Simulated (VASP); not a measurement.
Input of a VASP 6.6.1 run:

INCAR

```
SYSTEM = YAl2Si2
  ALGO = Normal
  EDIFF = 1E-8
  ENCUT = 520
  GGA = PE
  ISIF = 2
  ISMEAR = -1
  LASPH = .TRUE.
  LCHARG = .FALSE.
  LEFG = .TRUE.
  LREAL = .FALSE.
  LWAVE = .FALSE.
  NBANDS = 20
  NELM = 100
  PREC = Accurate
  SIGMA = 0.05
```

File KPOINTS:

```
k-points
0
G
  9 9 5
  0 0 0
```

The input POSCAR:

```
YAl2Si2
1.0
    4.1950014857      0.0000000000      0.0000000000
   -2.0975007429      3.6329778555      0.0000000000
    0.0000000000      0.0000000000      6.5810000000
Y Al Si
1 2 2
Direct
    0.0000000000      0.0000000000      0.0000000000
    0.3333333333      0.6666666667      0.6444000000
    0.6666666667      0.3333333333      0.3556000000
    0.3333333333      0.6666666667      0.2599000000
    0.6666666667      0.3333333333      0.7401000000
```

Potentials or basis: VASP PAW PBE potentials, release 64 (Y_sv, Al, Si).

Command:

```console
$ cat potpaw_PBE.64/Y_sv/POTCAR potpaw_PBE.64/Al/POTCAR potpaw_PBE.64/Si/POTCAR > POTCAR
$ mpirun -np 1 vasp_std > vasp.out
```

Estimate the band gap on the k mesh.

none (metal or under the smearing width).

Predict the pressure.

0.3 GPa.

What does it give for the largest force?

0.011 eV/Å.

Electric field gradients, principal values (V/Å²):
```csv
atom,Vxx,Vyy,Vzz
1 Y,3.480,3.481,-6.961
2 Al,0.338,0.338,-0.675
3 Al,0.338,0.338,-0.675
4 Si,1.863,1.863,-3.726
5 Si,1.863,1.863,-3.726
```

The VASP run behind this (5 atoms in its input) needed 90 s on one MPI rank of Intel Xeon Platinum 8488C (Sapphire Rapids). The host was shared, so the time is rough.
